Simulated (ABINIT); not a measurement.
A run of ABINIT 10.8.3 (patched build) is set up as follows.

The input run.abi:

```
# Datasets: ground state, then fixed potential
ndtset 2

# Pseudopotentials
pp_dirpath "./"
pseudos "Ca.GGA_PBE-JTH.xml, F.GGA_PBE-JTH.xml"

# Structure
acell 7.2985328152 7.2985328152 7.2985328152
rprim
     0.0000000000     0.7071067812     0.7071067812
     0.7071067812     0.0000000000     0.7071067812
     0.7071067812     0.7071067812     0.0000000000
ntypat 2
znucl 20 9
natom 3
typat 1 2 2
xred
     0.0000000000     0.0000000000     0.0000000000
     0.7500000000     0.7500000000     0.7500000000
     0.2500000000     0.2500000000     0.2500000000

# Plane-wave basis
ecut 23.0
pawecutdg 45.0
pawxcdev 0

# Exchange and correlation
ixc -116133

# Bands and occupations
occopt 3
tsmear 0.05 eV

# SCF cycle
nstep 100

# Output
iomode 3
prtwf 0
prteig 0
prtebands 0
enunit 1
prtden1 1

# Dataset 1
kptopt1 1
ngkpt1 8 8 8
nshiftk1 1
shiftk1 0.0 0.0 0.0
nband1 16
tolvrs1 1.0e-9

# Dataset 2: bands along G-X-W-K-G-L-U-W-L-K
iscf2 -2
getden2 1
nband2 22
nbdbuf2 4
tolwfr2 1.0e-11
kptopt2 -9
ndivsm2 8
prteig2 1
prtvol2 -3
kptbounds2
     0.0000000000     0.0000000000     0.0000000000
     0.5000000000     0.0000000000     0.5000000000
     0.5000000000     0.2500000000     0.7500000000
     0.3750000000     0.3750000000     0.7500000000
     0.0000000000     0.0000000000     0.0000000000
     0.5000000000     0.5000000000     0.5000000000
     0.6250000000     0.2500000000     0.6250000000
     0.5000000000     0.2500000000     0.7500000000
     0.5000000000     0.5000000000     0.5000000000
     0.3750000000     0.3750000000     0.7500000000
```

Potentials or basis: JTH PAW PBE v2.0.

Launch:

```sh
$ abinit run.abi > log 2>&1
```

**Question.** Predict the band gap on the k mesh.

**Answer.** 7.10 eV, indirect (least direct gap 7.36 eV).

**Question.** Estimate the pressure.

**Answer.** -2.1 GPa.

Levels at the corners of the path, in eV from the valence-band top:
```
point  band 10  band 11  band 12  band 13  band 14  band 15
    Γ    -0.26    -0.26    -0.26     7.10     9.13     9.13
    X    -0.37    -0.37     0.00     8.03     9.48    10.08
    W    -1.06    -0.28    -0.09     8.36     9.73     9.89
    K    -0.65    -0.45    -0.10     8.29     9.67     9.79
    Γ    -0.26    -0.26    -0.26     7.10     9.13     9.13
    L    -1.26    -0.85    -0.85     9.35     9.35     9.71
    U    -0.65    -0.45    -0.10     8.29     9.67     9.79
    W    -1.06    -0.28    -0.09     8.36     9.73     9.89
    L    -1.26    -0.85    -0.85     9.35     9.35     9.71
    K    -0.65    -0.45    -0.10     8.29     9.67     9.79
```

Caveat: the PAW data sets were made with another functional, which shifts forces and pressure a little.

Run time: the PBEsol band structure behind this (3 atoms in its input) needed 67 s of wall time on one thread of Arm Neoverse V2. The host was shared, so the time is rough.
